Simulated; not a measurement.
**MnRh (P4/mmm): majority and minority states**

The geometry is a structure as deposited in COD, held fixed and not relaxed.

Functional, mesh and filling: PBE, 12×12×9 k mesh, Fermi–Dirac smearing of 0.05 eV. LAPW is all-electron LAPW. Site moments are integrated in spheres about the atoms. DFT+U (Dudarev's form): U = 3.0 eV on Mn d.

The input and its command:

```yaml
crystal:
  lattice:
    - [2.7789296501, 0.0, 0.0]
    - [0.0, 2.7789296501, 0.0]
    - [0.0, 0.0, 3.56]
  atoms:
    - { symbol: Mn, position: [0.0, 0.0, 0.0], spin: 4.0 }
    - { symbol: Rh, position: [0.5, 0.5, 0.5] }
magnetization:
  spin_polarized: true
kpoints:
  mp_grid: { grid: [12, 12, 9] }
scf:
  occupations: { method: fermi_dirac, width: 0.05 }
hamiltonian:
  xc: pbe
  pseudopotentials: { kind: all_electron, lapw: { basis_error: 0.001 } }
  hubbard: { sites: [{ species: Mn, l: d, u_eff: 3 }] }
output:
  forces: true
  stress: true
  eigenvalues: true
  hubbard: { sites: [{ species: Mn, l: d }, { species: Rh, l: d }] }
  populations: true
  dos: { projected: true, de: 0.1, e_range: [-10, 8] }
```

Command: `dft run input.yaml --threads 1 --pin off --max-ram 3072MiB --backend cpu --events-out ev --progress --plain --runs-dir out`

Q: Give the density of states by spin, smoothed by a Gaussian of 0.15 eV.

A: 
```csv
E − E_F (eV),majority (states/eV/cell),minority (states/eV/cell)
-7.00,0.11,0.06
-6.70,0.16,0.08
-6.40,0.38,0.09
-6.10,1.08,0.12
-5.80,1.85,0.14
-5.50,2.42,0.17
-5.20,2.08,0.22
-4.90,1.76,0.38
-4.60,1.59,0.74
-4.30,2.03,0.95
-4.00,2.44,1.08
-3.70,1.74,1.17
-3.40,1.08,1.83
-3.10,0.98,1.37
-2.80,1.41,1.25
-2.50,1.57,1.18
-2.20,1.37,1.19
-1.90,1.35,1.22
-1.60,1.11,1.18
-1.30,1.70,1.77
-1.00,1.22,1.36
-0.70,1.36,0.75
-0.40,1.47,0.60
-0.10,1.67,0.56
0.20,0.92,0.63
0.50,0.43,0.51
0.80,0.34,0.44
1.10,0.27,0.55
1.40,0.23,0.79
1.70,0.22,1.25
2.00,0.21,1.51
2.30,0.22,1.36
2.60,0.27,1.63
2.90,0.31,1.99
3.20,0.30,1.83
3.50,0.28,1.98
3.80,0.26,1.54
4.10,0.25,0.77
4.40,0.24,0.45
```
Site moments (μB): Mn1 4.18, Rh2 0.11. Cell moment 4.37 μB.

Q: How large is the spin polarisation of the states at the Fermi level?

A: (N↑ − N↓)/(N↑ + N↓) = +49 %, from 1.59 and 0.54 states/eV; these are averaged over the run's smearing, not the smoothing of the table, and they move with the mesh.

Löwdin populations of d and f shells (filled inner shells left out):

| shell | up | down |
| --- | --- | --- |
| Mn1 3d | 4.87 | 0.57 |
| Rh2 4d | 4.32 | 4.22 |

The magnetic state is the one that this cell and start allow. It needn't be the compound's measured order, which may need a larger cell or be absent.

Timing: the run behind this (2 atoms in its input) needed 81 s of wall time on one thread of Arm Neoverse V2, with a peak memory of 0.89 GiB. The host was shared with other jobs. The program was a development build.
